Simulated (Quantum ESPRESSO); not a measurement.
Crystal: CaCl2.

```xyz
3
Lattice="0.0000 3.3550 3.3550 3.3550 0.0000 3.3550 3.3550 3.3550 0.0000" Properties=species:S:1:pos:R:3 pbc="T T T"
Ca    3.3862    0.3110    3.4084
Cl    1.7025    1.7377    1.7896
Cl    4.9762    4.6612    4.8669
```

The cell comes from a database or a generator and needn't be the stable form of this composition.

Base run:

| Property | Result |
| --- | --- |
| Program | Quantum ESPRESSO 7.5 |
| Functional | PBE |
| Potentials or basis | SSSP 1.3 efficiency PBE |
| Cutoff | 748 eV |
| Density cutoff | 5987 eV |
| k mesh | 7 × 7 × 7 |
| Occupations | fermi-dirac, width 0.05 eV |
| Spin | no spin polarisation |

Its results: band gap on the k mesh 4.92 eV, indirect (least direct gap 5.15 eV); pressure 4.7 GPa; largest force 1.901 eV/Å.

Q: The run is repeated on the same cell with these changes: functional from PBE to vdW-DF2; potentials or basis from SSSP 1.3 efficiency PBE to GBRV 1.5 PBE; cutoff from 748 eV to 612 eV; density cutoff from 5987 eV to 4898 eV. What comes out?

A: Band gap on the k mesh 4.70 eV, indirect (least direct gap 4.93 eV); pressure 6.5 GPa; largest force 2.223 eV/Å.

Caveats: an odd mesh through Γ misses points on the zone boundary, where band edges often lie; forces of over 1 eV/Å show positions far from the minimum, so gaps and moduli don't describe the material at rest (some runs); the potentials were made for another functional, which shifts forces and pressure (some runs).

Wall-clock times with 3 atoms in the input: PBE single point, 2.9 min; vdW-DF2 single point, 6.2 min. They ran on one thread of Intel Xeon Platinum 8488C (Sapphire Rapids). Each time covers all that its run computed. The hosts were shared with other jobs, which can slow a run.
